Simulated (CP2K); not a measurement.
Runs of CP2K 2026.2 on ScCu. It takes space group Pm-3m (No. 221, cubic). Conventional cell: a = 3.256 Å, b = 3.256 Å, c = 3.256 Å, α = 90.00°, β = 90.00°, γ = 90.00°. Cu (site symmetry m-3m) is surrounded by 8 Sc at 2.82 Å. Sc (site symmetry m-3m) has 8 Cu at 2.82 Å as nearest neighbours. 

| level | cutoff of the non-local correlation (Ry) | gap on the mesh (eV) | pressure (GPa) |
| --- | --- | --- | --- |
| r2SCAN | - | none | -3.8 |
| LDA | - | none | -7.2 |
| PBEsol | - | none | -3.9 |
| vdW-DF-cx | 300 | none | -3.5 |
| AM05 | - | none | -3.8 |
| optB88-vdW | 300 | none | (a) |

Alike in all rows: task single point; potentials or basis POTENTIAL_UZH Cu GTH-PBE-q11, Sc GTH-PBE-q11; TZVP-MOLOPT-PBE-GTH basis; no spin polarisation; cell as given; k mesh 8 × 8 × 8; smearing fermi-dirac 0.05 eV.

Fill in the values left out.

(a) -0.8.

Caveats: the potentials were made for another functional, which shifts forces and pressure; the basis of atomic orbitals isn't converged, which shifts pressures, moduli and gaps.

A gap of «none» marks a metal or a gap under the smearing width.

Runs at the PBE level aren't shown here.

Timing: 6 timed runs behind this (inputs of 2 atoms) took 1.7 to 4.2 min of wall time each (median 1.8 min), on one thread of Arm Neoverse V2. Of these: LDA single point, 1.7 min; r2SCAN single point, 4.2 min. The times give a sense of scale, and aren't a controlled comparison. The hosts were shared, so the times are rough.
